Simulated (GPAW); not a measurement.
Sn:

```xyz
2
Lattice="4.4550 0.0000 0.0000 -3.3067 2.9854 0.0000 -0.5741 -1.4927 4.1580" Properties=species:S:1:pos:R:3 pbc="T T T"
Sn    0.0000    0.0000    0.0000
Sn    2.2275    0.0000    2.0790
```

| Quantity | Value |
| --- | --- |
| Program | GPAW 26.7.0 |
| Task | relaxation of cell and atoms |
| Functional | PBE |
| Dispersion | D3(BJ) |
| Potentials or basis | GPAW PAW data sets (gpaw-data 1.2.1) |
| Cutoff | 600 eV |
| Basis | pw |
| k mesh | 7 × 7 × 7 |
| Occupations | fermi-dirac, width 0.05 eV |
| Spin | no spin polarisation |

At the start: pressure -1.3 GPa; volume 27.65 Å³/atom.

Question: Where does the relaxation end?

Answer: Over 6 steps the energy falls by 3.0 meV/atom and the volume is 27.01 Å³/atom (-2.3 %); space group I4_1/amd (No. 141, to 0.05 Å).

Step by step:
```csv
step,energy change (eV),largest force (eV/Å),pressure (GPa),volume (Å³)
1,0.0000,0.0000,-1.26,55.30
2,-0.0019,0.0000,-1.03,55.04
3,-0.0057,0.0000,0.08,53.88
4,-0.0058,0.0000,0.04,53.92
5,-0.0059,0.0000,-0.06,54.03
6,-0.0060,0.0000,-0.06,54.03
```

Final structure:
```
CELL_PARAMETERS angstrom
4.41139 0.01514 0.00000
-3.26419 2.96743 0.00000
-0.57360 -1.49128 4.11189
ATOMIC_POSITIONS crystal
Sn 0.00000 0.00000 0.00000
Sn 0.75000 0.25000 0.50000
```

Caveat: the real-space grid changes only in steps as the cell moves; pairwise dispersion overbinds metals, which lowers pressure and volume.

Run time: the PBE+D3(BJ) cell relaxation behind this (2 atoms in its input) took 2.7 min of wall time on one thread of Arm Neoverse V1. The host was shared with other jobs, which can slow a run.
